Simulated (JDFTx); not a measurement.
Wanted: the native input for a JDFTx 1.7.0 (patched build) run.

```
Task                                    : single point
Functional                              : PBEsol
Potentials or basis                     : PseudoDojo-SR-PBEsol-0.4.1-standard with smoothed tails
Cutoff                                  : 1306 eV
Density cutoff                          : 10449 eV
k mesh                                  : 8 × 8 × 8
Occupations                             : fermi-dirac, width 0.05 eV
Spin                                    : collinear spin, ferromagnetic start
Starting moments                        : [0.0, 4.0] μB
Local potential set to -Z/r beyond      : 6 bohr
Density cutoff over wavefunction cutoff : 8
Max SCF steps                           : 100
SCF threshold on the energy             : 1e-09 Ha
Solver of the electrons                 : scf
Further solve for the empty bands       : yes
```

The system is MnSe.

```
CELL_PARAMETERS angstrom
0.00000 2.91000 2.91000
2.91000 0.00000 2.91000
2.91000 2.91000 0.00000
ATOMIC_POSITIONS crystal
Se 0.75000 0.75000 0.75000
Mn 0.00000 0.00000 0.00000
```

One way to write it, as run:

MnSe.in

```
lattice \
    0.0000000000     5.4991030227     5.4991030227 \
    5.4991030227     0.0000000000     5.4991030227 \
    5.4991030227     5.4991030227     0.0000000000
coords-type Lattice
ion Se     0.7500000000     0.7500000000     0.7500000000 1
ion Mn     0.0000000000     0.0000000000     0.0000000000 1

ion-species pseudo/Se.upf
ion-species pseudo/Mn.upf
elec-cutoff 48 384
elec-ex-corr gga-PBEsol
kpoint-folding 8 8 8
elec-smearing Fermi 0.0018374661
elec-n-bands 25
spintype z-spin
initial-magnetic-moments Mn 4
elec-initial-magnetization 4 no
electronic-SCF nIterations 100 energyDiffThreshold 1e-09
electronic-minimize nIterations 30 energyDiffThreshold 1e-7
converge-empty-states yes
forces-output-coords Cartesian

dump-name run.$VAR
dump End Ecomponents EigStats BandEigs Kpoints Forces Stress ElecDensity Dtot
```

Potentials or basis: PseudoDojo-SR-PBEsol-0.4.1-standard with smoothed tails.

The run is started by

```console
$ jdftx -c 1 -i MnSe.in -o MnSe.out
```

Results of the run:

```json
{"Pressure": "0.0 GPa", "Band gap on the k mesh": "none (metal or under the smearing width)", "Net moment": "4.89 μB per cell", "Absolute moment": "4.89 μB per cell", "Site moments": "Se +0.23; Mn +4.57 μB", "Loewdin charges": "Se -0.84; Mn +1.00 e"}
```

Caveat: the atomic charges don't sum to the cell's charge; a cell with one magnetic atom can't hold antiferromagnetic order, which such compounds often take; semilocal functionals often make such compounds metallic where correlation or magnetic order opens a gap, which also shifts bond lengths.

It took 9.6 min on 1 thread of Arm Neoverse V2 (shared host), peak memory 0.38 GiB.
